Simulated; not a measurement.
Perturbing Ti₅Si₃

Base: a COD entry, ions relaxed with PBE at fixed cell.

```yaml
crystal:
  lattice:
    - [7.46500, 0.00000, 0.00000]
    - [-3.73250, 6.46488, 0.00000]
    - [0.00000, 0.00000, 5.16200]
  atoms:
    - { symbol: Ti, position: [0.33333, 0.66667, 0.00000] }
    - { symbol: Ti, position: [0.66667, 0.33333, 0.50000] }
    - { symbol: Ti, position: [0.66667, 0.33333, 0.00000] }
    - { symbol: Ti, position: [0.33333, 0.66667, 0.50000] }
    - { symbol: Ti, position: [0.25071, 0.00000, 0.25000] }
    - { symbol: Ti, position: [0.25071, 0.25071, 0.75000] }
    - { symbol: Ti, position: [0.00000, 0.25071, 0.25000] }
    - { symbol: Ti, position: [0.74929, 0.00000, 0.75000] }
    - { symbol: Ti, position: [0.74929, 0.74929, 0.25000] }
    - { symbol: Ti, position: [0.00000, 0.74929, 0.75000] }
    - { symbol: Si, position: [0.60829, 0.00000, 0.25000] }
    - { symbol: Si, position: [0.60829, 0.60829, 0.75000] }
    - { symbol: Si, position: [0.00000, 0.60829, 0.25000] }
    - { symbol: Si, position: [0.39171, 0.00000, 0.75000] }
    - { symbol: Si, position: [0.39171, 0.39171, 0.25000] }
    - { symbol: Si, position: [0.00000, 0.39171, 0.75000] }
```

Atom numbers follow the list; atoms alike are taken as one site, whose name carries the number of the first.

Method: Kohn–Sham DFT, PBE, plane waves and PAW, scalar-relativistic, 420 eV cutoff, Γ-centred 6×6×7 k-points, Fermi–Dirac smearing 0.05 eV.

Question: Variant: z compressed by 3 %, ions relaxed. What happens to the gradients (10²¹ V/m²)?

Answer: 

```tsv
site	atoms	V_zz base	η base	V_zz variant	η variant
Ti1	1, 2, 3, 4	-1.25	0.00	-0.42	0.00
Ti5	5, 6, 7, 8, 9, …	-3.79	0.21	-3.04	0.73
Si	11, 12, 13, 14, 15, …	3.28	0.62	2.90	0.86
```

The largest change of V_zz is on Ti1, from -1.25 to -0.42. In per cent, |V_zz| changes by -20 on Ti, -12 on Si (all sites that start above 2). Where |V_zz| stays above 0.1, η moves most on Ti5, from 0.21 to 0.73.

The run finds no gap above 0.1 eV (a metal, or nearly one), so the gradients can move by 10 % or more with the k-mesh.

Cost: of two timed runs behind this (inputs of 16 atoms), the shorter took 13 s of wall time and the longer 17 s, on 4 threads of AMD EPYC 9R45 (Zen 5). Launch command: `dft run input.yaml --threads 4 --pin off --max-ram 8192MiB --backend cpu --events-out ev --progress --plain --runs-dir out`. The hosts were shared with other jobs. The program was a development build.
